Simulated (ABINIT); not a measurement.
# Pd (Im-3m) in ABINIT: settings compared

One crystal, Pd, is run at these levels: r2SCAN, SCAN, LDA, PBEsol; tasks: band structure, equation of state.

Program: ABINIT 10.8.3 (patched build). These are calculated values, not measurements. Logs are shortened: lines on timing, memory, paths and dates and some standing lists are left out, and cuts for length are marked. The log counts tension as positive stress, the text compression.

**1. Starting point**

The structure is cubic, space group Im-3m (No. 229). The conventional cell has a = 3.145 Å, b = 3.145 Å, c = 3.145 Å, α = 90.00°, β = 90.00°, γ = 90.00°. Pd (site symmetry m-3m) has 8 Pd at 2.72 Å as nearest neighbours.

This isn't the form of Pd at room conditions, which is fcc.

**2. Band structure, r2SCAN**

File run.abi:

```
# Datasets: ground state, then fixed potential
ndtset 2

# Pseudopotentials
pp_dirpath "./"
pseudos "Pd.GGA_PBE-JTH.xml"

# Structure
acell 2.7232705758 2.7232705758 2.7232705758 Angstrom
rprim
    -0.5773502692     0.5773502692     0.5773502692
     0.5773502692    -0.5773502692     0.5773502692
     0.5773502692     0.5773502692    -0.5773502692
ntypat 1
znucl 46
natom 1
typat 1
xred
     0.0000000000     0.0000000000     0.0000000000

# Plane-wave basis
ecut 26.0
pawecutdg 48.0

# Exchange and correlation
ixc -497498
usekden 1
pawxcdev 0

# Bands and occupations
occopt 3
tsmear 0.05 eV

# SCF cycle
nstep 100

# Output
iomode 3
prtwf 0
prteig 0
prtebands 0
enunit 1
prtden1 1
prtkden1 1

# Dataset 1
kptopt1 1
ngkpt1 12 12 12
nshiftk1 1
shiftk1 0.0 0.0 0.0
nband1 13
tolvrs1 1.0e-7

# Dataset 2: bands along G-H-N-G-P-H
iscf2 -2
getden2 1
getkden2 1
nband2 19
nbdbuf2 4
tolwfr2 1.0e-11
kptopt2 -5
ndivsm2 6
prteig2 1
kptbounds2
     0.0000000000     0.0000000000     0.0000000000
     0.5000000000    -0.5000000000     0.5000000000
     0.0000000000     0.0000000000     0.5000000000
     0.0000000000     0.0000000000     0.0000000000
     0.2500000000     0.2500000000     0.2500000000
     0.5000000000    -0.5000000000     0.5000000000
```

Potentials or basis: JTH PAW PBE v2.0.

Run with:

```console
$ abinit run.abi > log 2>&1
```

run.abo:

```text
.Version 10.8.3 of ABINIT
 DATASET    1 : space group Im -3 m (#229); Bravais cI (body-center cubic)
================================================================================
 Values of the parameters that define the memory need for DATASET  1.
     intxc =       0    ionmov =       0      iscf =      17    lmnmax =      18
     lnmax =       6     mgfft =      24  mpssoang =       3    mqgrid =    3001
     natom =       1  nloc_mem =       2    nspden =       1   nspinor =       1
    nsppol =       1      nsym =      48    n1xccc =       1    ntypat =       1
    occopt =       3   xclevel =       2
       mpw =         676          nfft =       13824          nkpt =          72
 PAW method is used; the additional fine FFT grid is defined by:
   mgfftf=        36    nfftf =     46656
================================================================================
================================================================================

 DATASET    2 : space group Im -3 m (#229); Bravais cI (body-center cubic)
================================================================================
 Values of the parameters that define the memory need for DATASET  2.
     intxc =       0    ionmov =       0      iscf =      -2    lmnmax =      18
     lnmax =       6     mgfft =      24  mpssoang =       3    mqgrid =    3001
     natom =       1  nloc_mem =       2    nspden =       1   nspinor =       1
    nsppol =       1      nsym =      48    n1xccc =       1    ntypat =       1
    occopt =       3   xclevel =       2
       mpw =         682          nfft =       13824          nkpt =          35
 PAW method is used; the additional fine FFT grid is defined by:
   mgfftf=        36    nfftf =     46656
================================================================================
================================================================================

--------------------------------------------------------------------------------
------------- Echo of variables that govern the present computation ------------
--------------------------------------------------------------------------------
 -outvars: echo values of preprocessed input variables --------
            acell      5.1462355550E+00  5.1462355550E+00  5.1462355550E+00 Bohr
              amu      1.06420000E+02
             ecut      2.60000000E+01 Hartree
           enunit           1
           getden1          0
           getden2          1
          getkden1          0
          getkden2          1
             iscf1         17
             iscf2         -2
                       outvar_i_n : Printing only first  50 k-points.
              ixc     -497498
           jdtset        1    2
                       outvar_i_n : Printing only first  50 k-points.
           kptopt1          1
           kptopt2         -5
         kptrlatt       12    0    0      0   12    0      0    0   12
          kptrlen1     6.17548267E+01
          kptrlen2     3.00000000E+01
            natom           1
            nband1         13
            nband2         19
           nbdbuf1          0
           nbdbuf2          4
           ndtset           2
           ndivsm1          0
           ndivsm2          6
            ngfft          24      24      24
          ngfftdg          36      36      36
             nkpt1         72
             nkpt2         35
            nstep         100
             nsym          48
           ntypat           1
                       prtocc : prtvol=0, do not print more k-points.
           occopt           3
        pawecutdg      4.80000000E+01 Hartree
         pawxcdev           0
        prtebands           0
           prteig1          0
           prteig2          1
          prtkden           1
            prtwf           0
            rprim     -5.7735026920E-01  5.7735026920E-01  5.7735026920E-01
                       5.7735026920E-01 -5.7735026920E-01  5.7735026920E-01
                       5.7735026920E-01  5.7735026920E-01 -5.7735026920E-01
           shiftk1     0.00000000E+00  0.00000000E+00  0.00000000E+00
           shiftk2     5.00000000E-01  5.00000000E-01  5.00000000E-01
          spgroup         229
           tolvrs1     1.00000000E-07
           tolvrs2     0.00000000E+00
           tolwfr1     0.00000000E+00
           tolwfr2     1.00000000E-11
           tsmear      1.83746611E-03 Hartree
            typat      1
          usekden           1
           useylm           1
                       outvars : Printing only first  50 k-points.
            znucl       46.00000

================================================================================

 chkinp: Checking input parameters for consistency, jdtset=   1.
[... 222 lines left out ...]
...

 mkfilename : getden/=0, take file _DEN from output of DATASET   1.

 mkfilename : getkden/=0, take file _KDEN from output of DATASET   1.

 Real(R)+Recip(G) space primitive vectors, cartesian coordinates (Bohr,Bohr^-1):
 R(1)= -2.9711805  2.9711805  2.9711805  G(1)=  0.0000000  0.1682833  0.1682833
 R(2)=  2.9711805 -2.9711805  2.9711805  G(2)=  0.1682833  0.0000000  0.1682833
 R(3)=  2.9711805  2.9711805 -2.9711805  G(3)=  0.1682833  0.1682833  0.0000000
 Unit cell volume ucvol=  1.0491730E+02 bohr^3
 Angles (23,13,12)=  1.09471221E+02  1.09471221E+02  1.09471221E+02 degrees

 Coarse grid specifications (used for wave-functions):

 getcut: wavevector=  0.0000  0.0000  0.0000  ngfft=  24  24  24
         ecut(hartree)=     26.000   => boxcut(ratio)=   2.03175

 Fine grid specifications (used for densities):

 getcut: wavevector=  0.0000  0.0000  0.0000  ngfft=  36  36  36
         ecut(hartree)=     48.000   => boxcut(ratio)=   2.24299

 getcut : COMMENT -
  Note that boxcut > 2.2 ; recall that boxcut=Gcut(box)/Gcut(sphere) = 2
  is sufficient for exact treatment of convolution.
  Such a large boxcut is a waste : you could raise ecut
  e.g. ecut=   60.371983 Hartrees makes boxcut=2

--------------------------------------------------------------------------------

================================================================================
 Non-SCF case, kpt    1 (  0.00000  0.00000  0.00000), residuals and eigenvalues=
  5.04E-12  8.05E-12  6.37E-12  3.34E-12  9.74E-12  6.85E-12  9.27E-12  4.45E-12
  5.67E-12  7.50E-12  2.26E-12  5.24E-12  8.19E-12  8.62E-12  5.49E-12  3.53E-12
  5.41E-12  3.88E-12  6.76E-12
 -2.7799E+00 -1.4829E+00 -1.4829E+00 -1.4829E+00  1.4140E-01  2.8573E-01
  2.8573E-01  2.8573E-01  3.5355E-01  3.5355E-01  1.1286E+00  1.1286E+00
  1.1286E+00  1.4306E+00  1.4306E+00  1.4843E+00  1.4843E+00  1.4843E+00
  1.6129E+00
 Non-SCF case, kpt    2 (  0.06250 -0.06250  0.06250), residuals and eigenvalues=
  8.67E-12  4.00E-12  3.05E-12  6.39E-12  6.45E-12  5.29E-12  6.71E-12  8.25E-12
  5.31E-12  5.23E-12  6.71E-12  4.91E-12  5.91E-12  4.61E-12  6.67E-12  6.23E-12
  1.87E-09  3.52E-07  1.61E-04
 -2.7797E+00 -1.4836E+00 -1.4833E+00 -1.4833E+00  1.5250E-01  2.8612E-01
[... 253 lines left out ...]
  4.19E-12  2.33E-12  4.21E-12  4.62E-12  7.69E-12  9.42E-12  7.99E-12  5.56E-12
  9.29E-09  3.85E-08  1.88E-06
 -2.7766E+00 -1.4930E+00 -1.4930E+00 -1.4920E+00  2.1159E-01  2.1159E-01
  3.7553E-01  3.9308E-01  3.9308E-01  7.4007E-01  7.4007E-01  7.4144E-01
  1.0554E+00  1.0554E+00  1.0691E+00  1.4799E+00  1.7603E+00  1.8520E+00
  1.8520E+00
 Non-SCF case, kpt   35 (  0.50000 -0.50000  0.50000), residuals and eigenvalues=
  6.79E-12  4.56E-12  5.30E-12  9.01E-12  3.86E-12  8.22E-12  6.91E-12  4.77E-12
  2.81E-12  6.11E-12  7.92E-12  9.91E-12  7.99E-12  3.36E-12  7.40E-12  8.17E-12
  4.68E-10  7.28E-09  2.91E-09
 -2.7765E+00 -1.4929E+00 -1.4929E+00 -1.4929E+00  2.0583E-01  2.0583E-01
  3.9643E-01  3.9643E-01  3.9643E-01  7.4598E-01  7.4598E-01  7.4598E-01
  1.0277E+00  1.0421E+00  1.0421E+00  1.4779E+00  1.8582E+00  1.8582E+00
  1.8582E+00

Result for kinetic energy density :

--------------------------------------------------------------------------------
 Total kinetic energy density [Ha/Bohr^3]
)     Maximum=    8.4865E-01  at reduced coord.    0.8611    0.8611    0.8611
)     Minimum=    1.1498E-02  at reduced coord.    0.7500    0.5000    0.2500
   Integrated=    1.3359E+01
--------------------------------------------------------------------------------

--- !ResultsGS
iteration_state: {dtset: 2, }
comment   : Summary of ground state results
lattice_vectors:
- [ -2.9711805,   2.9711805,   2.9711805, ]
- [  2.9711805,  -2.9711805,   2.9711805, ]
- [  2.9711805,   2.9711805,  -2.9711805, ]
lattice_lengths: [   5.14624,    5.14624,    5.14624, ]
lattice_angles: [109.471, 109.471, 109.471, ] # degrees, (23, 13, 12)
lattice_volume:   1.0491730E+02
convergence: {deltae:  0.000E+00, res2:  0.000E+00, residm:  9.911E-12, diffor:  0.000E+00, }
etotal    :  -1.12522850E+02
entropy   :   0.00000000E+00
fermie    :   3.89325502E-01
cartesian_stress_tensor: null
pressure_GPa: null
xred      :
- [  0.0000E+00,   0.0000E+00,   0.0000E+00, Pd]
cartesian_forces: null
force_length_stats: {min: null, max: null, mean: null, }
...

 Integrated electronic density in atomic spheres:
 ------------------------------------------------
 Atom  Sphere_radius  Integrated_density
    1        2.51165         16.89919821

================================================================================

 ----iterations are completed or convergence reached----

 Mean square residual over all n,k,spin=   61.358E-13; max=  99.108E-13
 reduced coordinates (array xred) for    1 atoms
       0.000000000000      0.000000000000      0.000000000000

 cartesian coordinates (angstrom) at end:
    1      0.00000000000000     0.00000000000000     0.00000000000000
 length scales=  5.146235555005  5.146235555005  5.146235555005 bohr
              =  2.723270575800  2.723270575800  2.723270575800 angstroms
 Eigenvalues (   eV  ) for nkpt=  35  k points:
 kpt#   1, nband= 19, wtk=  1.00000, kpt=  0.0000  0.0000  0.0000 (reduced coord)
 -75.64415  -40.35218  -40.35218  -40.35218    3.84779    7.77508    7.77508    7.77508
   9.62049    9.62049   30.70960   30.70960   30.70960   38.92754   38.92754   40.39107
  40.39107   40.39107   43.89001
 kpt#   2, nband= 19, wtk=  1.00000, kpt=  0.0625 -0.0625  0.0625 (reduced coord)
 -75.64027  -40.37035  -40.36211  -40.36211    4.14978    7.78584    7.78584    7.87581
   9.44272    9.68910   30.28305   31.02171   31.02171   35.79375   38.92242   38.92242
  40.05445   42.75538   43.72100
 kpt#   3, nband= 19, wtk=  1.00000, kpt=  0.1250 -0.1250  0.1250 (reduced coord)
 -75.62942  -40.41860  -40.39060  -40.39060    4.98859    7.84870    7.84870    8.16769
   8.94862    9.89324   29.49231   31.46557   31.46557   32.27087   36.99800   36.99800
  42.88705   43.19496   44.41787
 kpt#   4, nband= 19, wtk=  1.00000, kpt=  0.1875 -0.1875  0.1875 (reduced coord)
 -75.61369  -40.48130  -40.43378  -40.43378    6.09346    8.03482    8.03482    8.24149
   8.61918   10.31759   28.85289   29.54206   30.33152   30.33152   37.24240   37.24240
  42.49152   45.32913   46.75354
 kpt#   5, nband= 19, wtk=  1.00000, kpt=  0.2500 -0.2500  0.2500 (reduced coord)
[... 109 lines left out ...]
  10.16597   19.13943   19.13943   19.63917   31.44020   31.44020   33.73015   38.87856
  43.88546   48.83654   48.83654
 kpt#  33, nband= 19, wtk=  1.00000, kpt=  0.4286 -0.2857  0.4286 (reduced coord)
 -75.56395  -40.62772  -40.62772  -40.53446    6.19208    6.19208    8.93613   10.45955
  10.45955   19.70092   19.70092   19.91481   29.77410   29.77410   31.81104   39.81984
  44.64680   49.79541   49.79541
 kpt#  34, nband= 19, wtk=  1.00000, kpt=  0.4643 -0.3929  0.4643 (reduced coord)
 -75.55629  -40.62588  -40.62588  -40.59943    5.75763    5.75763   10.21857   10.69620
  10.69620   20.13821   20.13821   20.17560   28.71886   28.71886   29.09130   40.27139
  47.90122   50.39579   50.39584
 kpt#  35, nband= 19, wtk=  1.00000, kpt=  0.5000 -0.5000  0.5000 (reduced coord)
 -75.55339  -40.62479  -40.62479  -40.62479    5.60104    5.60104   10.78730   10.78730
  10.78730   20.29905   20.29905   20.29905   27.96451   28.35784   28.35784   40.21647
  50.56349   50.56349   50.56349

== END DATASET(S) ==============================================================
================================================================================

 -outvars: echo values of variables after computation  --------
            acell      5.1462355550E+00  5.1462355550E+00  5.1462355550E+00 Bohr
           etotal1    -1.1252284980E+02
            fcart1    -0.0000000000E+00 -0.0000000000E+00 -0.0000000000E+00
            rprim     -5.7735026920E-01  5.7735026920E-01  5.7735026920E-01
                       5.7735026920E-01 -5.7735026920E-01  5.7735026920E-01
                       5.7735026920E-01  5.7735026920E-01 -5.7735026920E-01
           strten1     1.2904269394E-04  1.2904269394E-04  1.2904269394E-04
                       0.0000000000E+00  0.0000000000E+00  0.0000000000E+00
 Calculation completed.
```

Run time: 2.4 min. Hardware: 1 thread of Arm Neoverse V2, shared host; peak memory 0.13 GiB.

Results:

- Free energy: -3061.9027 eV
- Pressure: -3.8 GPa
- Band gap on the k mesh: none (metal or under the smearing width)
- Valence electrons inside the program's atomic spheres: Pd 16.90 (radii [1.3291] Å)

Levels at the corners of the path, in eV from the Fermi level:
```
point  band 5  band 6  band 7  band 8  band 9  band 10  band 11  band 12  band 13  band 14
    Γ   -6.75   -2.82   -2.82   -2.82   -0.97    -0.97    20.12    20.12    20.12    28.33
    H   -4.99   -4.99    0.19    0.19    0.19     9.71     9.71     9.71    17.37    17.76
    N   -5.02   -3.95   -1.03   -0.76    0.56     1.92     7.89    15.76    18.24    24.51
    Γ   -6.75   -2.82   -2.82   -2.82   -0.97    -0.97    20.12    20.12    20.12    28.33
    P   -3.35   -3.35   -3.35   -0.71   -0.71     8.96     9.77     9.77     9.77    31.57
    H   -4.99   -4.99    0.19    0.19    0.19     9.71     9.71     9.71    17.37    17.76
```

Caveat: totals of a meta-GGA on PAW files have another zero than those of a GGA; the PAW data sets were made with another functional, which shifts forces and pressure a little.

**3. Band structure, SCAN**

Changes to run.abi since step 2:

```diff
@@ -25,3 +25,3 @@
 # Exchange and correlation
-ixc -497498
+ixc -263267
 usekden 1
```

Potentials or basis: JTH PAW PBE v2.0.

Run with:

```console
$ abinit run.abi > log 2>&1
```

Run time: 2.3 min. Hardware: 1 thread of Arm Neoverse V2, shared host; peak memory 0.13 GiB.

The run converged. Its results:

| Property | Result |
| --- | --- |
| Free energy | -3076.9292 eV |
| Pressure | -7.2 GPa |
| Band gap on the k mesh | none (metal or under the smearing width) |
| Valence electrons inside the program's atomic spheres | Pd 16.89 (radii [1.3291] Å) |

Levels at the corners of the path, in eV from the Fermi level:
| point | band 5 | band 6 | band 7 | band 8 | band 9 | band 10 | band 11 | band 12 | band 13 | band 14 |
| --- | --- | --- | --- | --- | --- | --- | --- | --- | --- | --- |
| Γ | -6.90 | -2.81 | -2.81 | -2.81 | -0.99 | -0.99 | 20.11 | 20.11 | 20.11 | 28.37 |
| H | -5.03 | -5.03 | 0.23 | 0.23 | 0.23 | 9.53 | 9.53 | 9.53 | 17.13 | 17.87 |
| N | -5.06 | -3.95 | -1.04 | -0.78 | 0.60 | 1.79 | 7.79 | 15.73 | 18.03 | 24.66 |
| Γ | -6.90 | -2.81 | -2.81 | -2.81 | -0.99 | -0.99 | 20.11 | 20.11 | 20.11 | 28.37 |
| P | -3.35 | -3.35 | -3.35 | -0.74 | -0.74 | 8.72 | 9.73 | 9.73 | 9.73 | 31.57 |
| H | -5.03 | -5.03 | 0.23 | 0.23 | 0.23 | 9.53 | 9.53 | 9.53 | 17.13 | 17.87 |

Caveat: totals of a meta-GGA on PAW files have another zero than those of a GGA; the PAW data sets were made with another functional, which shifts forces and pressure a little.

**4. Equation of state, LDA**

File run.abi:

```
# Datasets: one volume each
ndtset 7
getwfk -1
scalecart1 3*0.9795861087
scalecart2 3*0.9864848297
scalecart3 3*0.9932883884
scalecart4 3*1.0000000000
scalecart5 3*1.0066227096
scalecart6 3*1.0131594038
scalecart7 3*1.0196128224

# Pseudopotentials
pp_dirpath "./"
pseudos "Pd.LDA_PW-JTH.xml"

# Structure
acell 3*1.0
rprim
    -2.9711804810     2.9711804810     2.9711804810
     2.9711804810    -2.9711804810     2.9711804810
     2.9711804810     2.9711804810    -2.9711804810
ntypat 1
znucl 46
natom 1
typat 1
xred
     0.0000000000     0.0000000000     0.0000000000

# Plane-wave basis
ecut 22.0
pawecutdg 44.0

# k points
kptopt 1
ngkpt 12 12 12
nshiftk 1
shiftk 0.0 0.0 0.0

# Exchange and correlation
ixc 7

# Bands and occupations
nband 13
occopt 3
tsmear 0.05 eV

# SCF cycle
nstep 100
tolvrs 1.0e-9

# Output
iomode 3
prtwf 1
prtden 0
prteig 0
prtebands 0
enunit 1
```

Potentials or basis: JTH PAW LDA v2.0.

Run with:

```console
$ abinit run.abi > log 2>&1
```

Wall time 2.8 min (1 thread of Arm Neoverse V1, shared host); peak memory 0.14 GiB.

Results (log left out):

- Equilibrium volume: 14.25 Å³/atom (rough: see the caveat)
- Bulk modulus: 234 GPa (rough)

Energy against volume, from the lowest point:
| volume (Å³/atom) | energy (meV/atom) |
| --- | --- |
| 14.614 | 0.00 |
| 14.925 | 14.46 |
| 15.236 | 36.02 |
| 15.547 | 63.53 |
| 15.858 | 96.04 |
| 16.169 | 132.73 |
| 16.480 | 173.12 |

Caveat: pressures at fixed basis lie under the slope of the energies; the minimum lies near or beyond the end of the volumes run.

**5. Equation of state, PBEsol**

Changes to run.abi since step 4:

```diff
@@ -13,3 +13,3 @@
 pp_dirpath "./"
-pseudos "Pd.LDA_PW-JTH.xml"
+pseudos "Pd.GGA_PBE-JTH.xml"
 
@@ -31,2 +31,3 @@
 pawecutdg 44.0
+pawxcdev 0
 
@@ -39,3 +40,3 @@
 # Exchange and correlation
-ixc 7
+ixc -116133
```

Potentials or basis: JTH PAW PBE v2.0.

Run with:

```console
$ abinit run.abi > log 2>&1
```

It took 3.4 min on 1 thread of Arm Neoverse V1, shared host; peak memory 0.14 GiB.

It converged, with:

* Equilibrium volume: 14.65 Å³/atom (rough: see the caveat)
* Bulk modulus: 207 GPa (rough)

Energy against volume, from the lowest point:
```csv
volume (Å³/atom),energy (meV/atom)
14.614,0.00
14.925,3.15
15.236,13.82
15.547,30.80
15.858,53.16
16.169,80.04
16.480,110.94
```

Caveat: pressures at fixed basis lie under the slope of the energies; the minimum lies near or beyond the end of the volumes run; the PAW data sets were made with another functional, which shifts forces and pressure a little.

(Continued in part 2 of 2.)
